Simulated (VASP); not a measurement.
# Sr3SnO (Pm-3m) in VASP: further runs, part 2 of 2

VASP 6.6.1. The steps go on from the part before.

## Step 4: Single point, PBE

This run uses another cell than the first one, of 27.92 Å³/atom, 1.034 times its volume.

Input file INCAR:

```
  PREC = Accurate
  ENCUT = 520
  EDIFF = 1E-6
  ISMEAR = -1
  SIGMA = 0.05
  LREAL = False
  LASPH = True
  NELM = 100
  ALGO = Normal
  ISIF = 2
  LWAVE = False
  LCHARG = False
  GGA = PE
  NBANDS = 33
```

Input file KPOINTS:

```
regular mesh
0
Gamma
  5 5 5
```

Input file POSCAR:

```
Sr3SnO
1.0
    5.1873761476      0.0000000000      0.0000000000
    0.0000000000      5.1873761476      0.0000000000
    0.0000000000      0.0000000000      5.1873761476
Sn Sr O
1 3 1
Direct
    0.0000000000      0.0000000000      0.0000000000
    0.5000000000      0.5000000000      0.0000000000
    0.5000000000      0.0000000000      0.5000000000
    0.0000000000      0.5000000000      0.5000000000
    0.5000000000      0.5000000000      0.5000000000
```

Potentials or basis: VASP PAW PBE potentials, release 64 (Sn_d, Sr_sv, O).

The run is started by

```console
$ cat potpaw_PBE.64/Sn_d/POTCAR potpaw_PBE.64/Sr_sv/POTCAR potpaw_PBE.64/O/POTCAR > POTCAR
$ mpirun -np 1 vasp_std > vasp.out
```

OUTCAR:

```text
PREC = Accurate
   ENCUT = 520
   EDIFF = 1E-6
   ISMEAR = -1
   LREAL = False
   LASPH = True
   NELM = 100
   ISIF = 2
   GGA = PE

 ion  position               nearest neighbor table
   1  0.000  0.000  0.000-   2 3.67   3 3.67   4 3.67   3 3.67   4 3.67   2 3.67   4 3.67   4 3.67
                             2 3.67   3 3.67   3 3.67   2 3.67
   2  0.500  0.500  0.000-   5 2.59   5 2.59   4 3.67   1 3.67   3 3.67   4 3.67   3 3.67   1 3.67
                             3 3.67   3 3.67   1 3.67   4 3.67   4 3.67   1 3.67
   3  0.500  0.000  0.500-   5 2.59   5 2.59   4 3.67   1 3.67   1 3.67   2 3.67   2 3.67   4 3.67
                             2 3.67   2 3.67   1 3.67   4 3.67   1 3.67   4 3.67
   4  0.000  0.500  0.500-   5 2.59   5 2.59   3 3.67   1 3.67   1 3.67   2 3.67   1 3.67   3 3.67
                             1 3.67   2 3.67   3 3.67   2 3.67   2 3.67   3 3.67
   5  0.500  0.500  0.500-   2 2.59   3 2.59   4 2.59   2 2.59   3 2.59   4 2.59

  LATTYP: Found a simple cubic cell.
 ALAT       =     5.1873761476

  Lattice vectors:

 A1 = (   5.1873761476,   0.0000000000,   0.0000000000)
 A2 = (   0.0000000000,   5.1873761476,   0.0000000000)
 A3 = (   0.0000000000,   0.0000000000,   5.1873761476)

Analysis of symmetry for initial positions (statically):
=====================================================================
 Subroutine PRICEL returns:
 Original cell was already a primitive cell.

 Routine SETGRP: Setting up the symmetry group for a
 simple cubic supercell.

 Subroutine GETGRP returns: Found 48 space group operations
 (whereof 48 operations were pure point group operations)
 out of a pool of 48 trial point group operations.

The static configuration has the point symmetry O_h .

Analysis of symmetry for dynamics (positions and initial velocities):
=====================================================================
 Subroutine PRICEL returns:
 Original cell was already a primitive cell.

 Routine SETGRP: Setting up the symmetry group for a
 simple cubic supercell.

[... 117 lines left out ...]
  Fermi-wavevector in a.u.,A,eV,Ry     =   1.162654  2.197097 18.391865  1.351764
  Thomas-Fermi vector in A             =   2.299212
   LORBIT       =      0    0 simple, 1 ext, 2 COOP (PROOUT), +10 PAW based schemes
   GGA     = PE    functional components
   LHFCALC =     F    Hartree Fock is set to
   AEXX    =    0.0000 exact exchange contribution
   IVDW    =     0    specifies the selected vdW correction
   LEPSILON=     F    determine dielectric tensor
   LRPA    =     F    only Hartree local field effects (RPA)
 non-spin polarized calculation
  energy-cutoff  :      520.00
  volume of cell :      139.59
 maximum number of plane-waves:      3791
 NGX is ok and might be reduce to    40
   NGX = 19   NGY = 19   NGZ = 19

 number of electron      49.9999989 magnetization

 Free energy of the ion-electron system (eV)
  ---------------------------------------------------
  ext. energy  EPLUGINS =         0.00000000
  ---------------------------------------------------
  free energy    TOTEN  =       -21.25031351 eV

  energy without entropy =      -21.24779090  energy(sigma->0) =      -21.24905221

 E-fermi :   4.2255     XC(G=0):  -9.1848

 val. band max:        4.0712784780   @ k =   0.0000   0.0000   0.0000
 cond. band min:       4.2709385891   @ k =   0.0000   0.0000   0.0000
 fundamental gap:      0.1996601111
 Fermi energy:         4.2255308627

 k-point     1 :       0.0000    0.0000    0.0000
  band No.  band energies     occupation
      1     -31.8091      2.00000
      2     -31.7016      2.00000
      3     -31.7016      2.00000
      4     -16.2739      2.00000
      5     -16.2739      2.00000
      6     -16.2739      2.00000
[... 349 lines left out ...]
     32       7.6562      0.00000
     33       8.6312      0.00000

------------------------ aborting loop because EDIFF is reached ----------------------------------------

  FORCE on cell =-STRESS in cart. coord.  units (eV):
  Direction    XX          YY          ZZ          XY          YZ          ZX
  --------------------------------------------------------------------------------------
  -------------------------------------------------------------------------------------
  Total       -0.1830784     -0.1830784     -0.1830784      0.0000000      0.0000000     -0.0000000
  in kB       -2.1013791     -2.1013791     -2.1013791      0.0000000      0.0000000     -0.0000000
  external PRESSURE =      -2.1013791 kB  Pullay stress =       0.0000000 kB

 VOLUME and BASIS-vectors are now :
 -----------------------------------------------------------------------------
  energy-cutoff  :      520.00
  volume of cell :      139.59
      direct lattice vectors                 reciprocal lattice vectors
     5.187376148  0.000000000  0.000000000     0.192775687  0.000000000  0.000000000
     0.000000000  5.187376148  0.000000000     0.000000000  0.192775687  0.000000000
     0.000000000  0.000000000  5.187376148     0.000000000  0.000000000  0.192775687

 POSITION                                       TOTAL-FORCE (eV/Angst)
 -----------------------------------------------------------------------------------
      0.00000      0.00000      0.00000         0.000000      0.000000      0.000000
      2.59369      2.59369      0.00000         0.000000      0.000000      0.000000
      2.59369      0.00000      2.59369         0.000000      0.000000      0.000000
      0.00000      2.59369      2.59369         0.000000      0.000000      0.000000
      2.59369      2.59369      2.59369         0.000000      0.000000      0.000000
 -----------------------------------------------------------------------------------
    total drift:                                0.000000      0.000000     -0.000000

  FREE ENERGIE OF THE ION-ELECTRON SYSTEM (eV)
  ---------------------------------------------------
  free  energy   TOTEN  =       -21.2503135112 eV

  energy  without entropy=      -21.2477909031  energy(sigma->0) =      -21.24905221
```

Wall time 40 s (1 thread of Intel Xeon Platinum 8375C at 2.90GHz (Ice Lake), shared host); peak memory 0.26 GiB.

Results:

* Free energy: -21.2503 eV
* Pressure: -0.2 GPa
* Band gap on the k mesh: none (metal or under the smearing width)

## Step 5: The runs side by side

```tsv
task	level	cell	cutoff (eV)	gap on the mesh (eV)	pressure (GPa)
single point	PBE+D4	Pm-3m, 26.99 Å³/atom	520	none	0.2
relaxation of cell and atoms	PBE+D4	relaxed	600	none	0.0
single point	PBE	Pm-3m, 27.92 Å³/atom	520	none	-0.2
```

Alike in all rows: potentials or basis VASP PAW PBE potentials, release 64 (Sn_d, Sr_sv, O); no spin polarisation; k mesh 5 × 5 × 5; smearing fermi-dirac 0.05 eV.

Caveats: pairwise dispersion overbinds metals, which lowers pressure and volume (some runs).

Total energies depend on the potentials used, so only differences within one code and one set of settings carry meaning.
